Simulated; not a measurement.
MgV$_{2}$O$_{4}$: reading a single point

```xyz
14
Lattice="0.0000 4.1654 4.1654 4.1654 0.0000 4.1654 4.1654 4.1654 0.0000" Properties=species:S:1:pos:R:3 pbc="T T T"
Mg    0.0000    0.0000    0.0000
Mg    2.0827    2.0827    2.0827
V     5.2068    5.2068    5.2068
V     5.2068    3.1241    3.1241
V     3.1241    3.1241    5.2068
V     3.1241    5.2068    3.1241
O     3.1990    3.1990    3.1990
O     7.2145    5.2817    5.2817
O     5.1318    5.1318    3.1990
O     5.2817    7.2145    5.2817
O     3.1990    5.1318    5.1318
O     7.2145    7.2145    7.2145
O     5.1318    3.1990    5.1318
O     5.2817    5.2817    7.2145
```

Level: PBE, with U_eff = 1.14 eV on V d, U_eff = 4.16 eV on O p (all-electron-ortho-atomic projectors), collinear spin; 420 eV; 5×5×5 Γ-centred mesh; fermi-dirac occupations (width 0.1 eV); the program, fixed geometry.

Magnetic state (reached from a saved solution, and it need not be the lowest): V3 up, V4 down, V5 up, V6 down.

Task: Is there a gap, and of what kind?

Result: The gap is 0.72 eV, indirect or between spins (the least direct gap found is 0.79 eV).

Task: Is the cell too large or too small?

Result: The pressure is 9.4 GPa (compression positive), so with the atoms held at these fractions the cell would first expand. The principal stresses 7.8, 8.1, 12.2 GPa differ, so its shape would change too.

Task: How is the charge shared?

Result: Bader charges in e: Mg +1.74, V +1.97, O -1.42. In the mean V gives up most and O takes most.

Task: Where is the largest force?

Result: The largest is on O12 (and as large on other atoms): 0.32 eV/Å, components (-0.05, -0.17, 0.26). It makes 87° with the line to a nearest neighbour, Mg1 at 1.93 Å.

Task: What do density and ELF say about some of the short contacts?

Result: Mg–O at 1.93 Å: least valence density 0.39 e/Å³ and ELF 0.09 there, a closed-shell (ionic or weak) contact. V–O at 2.01 Å: least valence density 0.58 e/Å³ and ELF 0.17 there. Both are smooth PAW fields, read partly inside the augmentation spheres.

Task: Give the spin moments.

Result: V3 +1.72, V4 -1.72, V5 +1.75, V6 -1.75 μB of spin moment in Bader basins; net size 0.00 μB a cell.

Task: What is the character of the valence top and the conduction bottom?

Result: Within 0.7 eV of the edges, the states project mainly on V d (85 %) and O p (13 %) below the gap and on V d (89 %) above it.

Origin: a database entry at a rescaled volume.

Timing: the run behind this (14 atoms in its input) took 4.6 min of wall time on 2 threads (processor not recorded). The program was a development build.
